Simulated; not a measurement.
H2S on a (110) slab of HfO$_{2}$ (Fm-3m (No. 225)), 4 planes, outer planes HfO2 (top) and HfO2 (bottom), 1 a cell of 36.4 Å², relaxed and still whole (its atoms last):

```yaml
crystal:
  lattice:
    - [7.17414, 0.00000, 0.00000]
    - [0.00000, 5.07288, 0.00000]
    - [0.00000, 0.00000, 24.35731]
  atoms:
    - { symbol: Hf, position: [0.25000, 0.50000, 0.32844] }
    - { symbol: Hf, position: [0.75000, 0.50000, 0.32844] }
    - { symbol: O, position: [0.50000, 0.75000, 0.32844] }
    - { symbol: O, position: [0.00000, 0.75000, 0.32844] }
    - { symbol: O, position: [0.50000, 0.25000, 0.32844] }
    - { symbol: O, position: [0.00000, 0.25000, 0.32844] }
    - { symbol: Hf, position: [0.50000, 0.00000, 0.40208] }
    - { symbol: Hf, position: [0.00000, 0.00000, 0.40208] }
    - { symbol: O, position: [0.75000, 0.25000, 0.40208] }
    - { symbol: O, position: [0.25000, 0.25000, 0.40208] }
    - { symbol: O, position: [0.75000, 0.75000, 0.40208] }
    - { symbol: O, position: [0.25000, 0.75000, 0.40208] }
    - { symbol: Hf, position: [0.75045, 0.50064, 0.48303] }
    - { symbol: Hf, position: [0.24951, 0.50071, 0.48293] }
    - { symbol: O, position: [0.99976, 0.75810, 0.47897] }
    - { symbol: O, position: [0.50012, 0.75300, 0.47487] }
    - { symbol: O, position: [0.00018, 0.26295, 0.47673] }
    - { symbol: O, position: [0.49985, 0.25739, 0.47771] }
    - { symbol: Hf, position: [0.00038, 0.01080, 0.54390] }
    - { symbol: Hf, position: [0.50010, 0.99318, 0.54109] }
    - { symbol: O, position: [0.24591, 0.23315, 0.55188] }
    - { symbol: O, position: [0.75418, 0.23230, 0.55173] }
    - { symbol: O, position: [0.26298, 0.74685, 0.55225] }
    - { symbol: O, position: [0.73642, 0.74601, 0.55247] }
    - { symbol: S, position: [0.99936, 0.81903, 0.65305] }
    - { symbol: H, position: [0.86062, 0.68660, 0.62551] }
    - { symbol: H, position: [0.13540, 0.68047, 0.62567] }
```

The calculation used DFT PBE+D3(BJ), scalar-relativistic, plane waves, PAW. Plane waves to 420 eV, a k mesh through Γ of 2×3×1 on the computed 27-atom cell and Gaussian smearing (0.05 eV); no spin polarisation. A dipole correction removes the field between periodic images along c.

It binds with 0.87 eV a molecule against the clean slab and the free molecule (no zero-point or thermal terms); its shortest contact is H–O 2.01 Å. Take first-order desorption with no barrier to adsorption, no reaction on the face and an assumed prefactor of 10^13 s⁻¹.

Problem. How long does a molecule stay at 300 K?

Solution. τ = ν⁻¹·exp(E/k_BT) with k_BT = 0.0259 eV: E/k_BT = 33.7, so τ ≈ 4×10^1 s. It outlasts a purge of seconds.

Problem. Where does its peak lie in a desorption experiment heated at 5 K/s?

Solution. The peak obeys E/(k_B·T_p²) = (ν/β)·exp(−E/k_BT_p). Solving gives T_p ≈ 329 K (E/k_BT_p = 30.7). An error of 0.1 eV in E moves it by about 38 K, and larger molecules have larger prefactors, which lowers it.

Problem. Another start (flat) ends as H + HS with E_ads = -1.81 eV (negative is bound). What does this add?

Solution. The reacted state lies 0.93 eV below the whole molecule, and a relaxation reached it with no barrier from that start. The whole molecule may then be a precursor, and τ and T_p above hold only if it doesn't react first.

The reference crystal is the fluorite-type form of HfO2, which isn't its usual structure.

Wall-clock times, where recorded: PBE+D3(BJ) cell relaxation (3 atoms), 2.6 s on 4 threads; PBE+D3(BJ) single point (3 runs, 3 to 27 atoms), 1.2 to 30 s each on 4 threads; PBE+D3(BJ) relaxation (5 runs, 3 to 27 atoms), 29 s to 19 min each on 1 to 4 threads. They ran on Arm Neoverse V2 or Intel Xeon Platinum 8488C (Sapphire Rapids), where recorded. Launch command of the longest: `dft run input.yaml --threads 4 --pin off --max-ram 10240MiB --backend cpu --events-out ev --progress --plain --runs-dir out`. This isn't a like-for-like benchmark. Some hosts were shared, so the times are rough. The program was a development build.
